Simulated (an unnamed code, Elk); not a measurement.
# Band structure of SrHg

```
Sr Hg
1.0
     3.95500    0.00000    0.00000
     0.00000    3.95500    0.00000
     0.00000    0.00000    3.95500
Sr Hg
1 1
Direct
  0.50000 0.50000 0.50000
  0.00000 0.00000 0.00000
```

Atom numbers follow the list: Sr1, Hg2.

The cell is COD entry 1523313, as deposited and not checked against the literature; nothing was relaxed.

No spin–orbit coupling, which matters for the heavy atoms here.

Computed with DFT, PBE, all-electron APW+lo, Dirac cores, scalar-relativistic bands in Elk 11.2.3 with local patches.

Settings: a Γ-centred 8×8×8 k mesh, Fermi–Dirac smearing of 0.0272 eV, R·Kmax = 8 on the mean sphere radius, lmax = 10, no spin polarisation; local orbitals for empty d or f shells were added to the species files; the unnamed code's LAPW agrees with Elk's plain run of this crystal in finding no gap (where the two part, Elk's levels and gaps are left out).

Points in fractions of the reciprocal vectors of this cell: Γ (0, 0, 0), X (0, 0.5, 0), M (0.5, 0.5, 0), R (0.5, 0.5, 0.5). The path joins them by straight lines in the order Γ–X–M–Γ–R–X–R–M; legs that retrace an earlier one aren't tabulated. Energies are in eV from the Fermi level.

Q: Is there a gap?

A: none: bands cross the Fermi level, a metal.

Q: List the levels between -5 and 5 eV at the symmetry points.

A: 
Γ: 1.60 (×2), 4.11 (×3)
X: -4.70, -2.51, 1.67, 2.21 (×2)
M: -4.25, -0.02 (×2), 1.53, 4.19 (×2)
R: -2.49, -0.90 (×3)

Wall time of the runs with 2 atoms in the input: unnamed code, 11 s on one thread (processor not recorded). The times give a sense of scale. Some hosts were shared, so the times are rough. The unnamed code was a development build.
